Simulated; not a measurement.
## BiSe (Fm-3m), comparing deformations

All numbers below come from DFT PBE, scalar-relativistic, plane waves, PAW. Cutoff 420 eV, Γ-centred 18×18×18 k-points, Gaussian smearing of 0.15 eV. Spin–orbit coupling is left out, which can shift energies with elements as heavy as these. No spin polarisation. Energies are free energies at this smearing, counted from the undisturbed cell; pressure is positive in compression.

Reference structure (relaxed at this level; with this scan's settings it stands at 0.1 GPa; it needn't be the usual structure):

```xyz
2
Lattice="0.0000 3.0801 3.0801 3.0801 0.0000 3.0801 3.0801 3.0801 0.0000" Properties=species:S:1:pos:R:3 pbc="T T T"
Bi    0.0000    0.0000    0.0000
Se    3.0801    3.0801    3.0801
```

The cell is strained by ε times a Voigt pattern (xx, yy, zz, yz, xz, xy; engineering shear) with fractional coordinates fixed. τ = (1/V0) dE/dε comes from the stress tensor. Of each scan, only the three points used here are listed.

```csv
pattern,ε,τ (GPa)
"(1, 1, 0, 0, 0, 0)",-0.0100,-3.11
"(1, 1, 0, 0, 0, 0)",0.0000,-0.21
"(1, 1, 0, 0, 0, 0)",0.0050,1.13
"(1, 0, 0, 0, 0, 0)",-0.0200,-2.51
"(1, 0, 0, 0, 0, 0)",0.0000,-0.10
"(1, 0, 0, 0, 0, 0)",0.0100,0.93
```

Problem. Which constants do the scans give, and which deformation costs least for the same size of strain tensor?

Solution. The slope dτ/dε at zero (parabola through three points) is pᵀCp: (1, 1, 0, 0, 0, 0) gives 2(C11 + C12) = 275 GPa; (1, 0, 0, 0, 0, 0) gives C11 = 109 GPa. The size of the strain tensor, ε:ε, is ε² times 2.0, 1.0. Per unit of it the stiffnesses are 138, 109 GPa, so (1, 0, 0, 0, 0, 0) is the softest of these: at ε:ε = (1 %)² the quadratic term costs 0.99 meV/atom against 1.26 for the stiffest. These are clamped-ion values.

Problem. What else follows for this cubic crystal?

Solution. From the unrounded slopes C11 = 108.9 and C12 = 28.8 GPa, so B = (C11 + 2 C12)/3 = 56 GPa and the Poisson ratio for a pull along a cube edge is C12/(C11 + C12) = 0.21.

In a metal these slopes depend on the k mesh and the smearing.

Cost: 12 runs of about 3.4 core-minutes in all, on Intel Xeon Platinum 8488C (Sapphire Rapids) (shared hosts).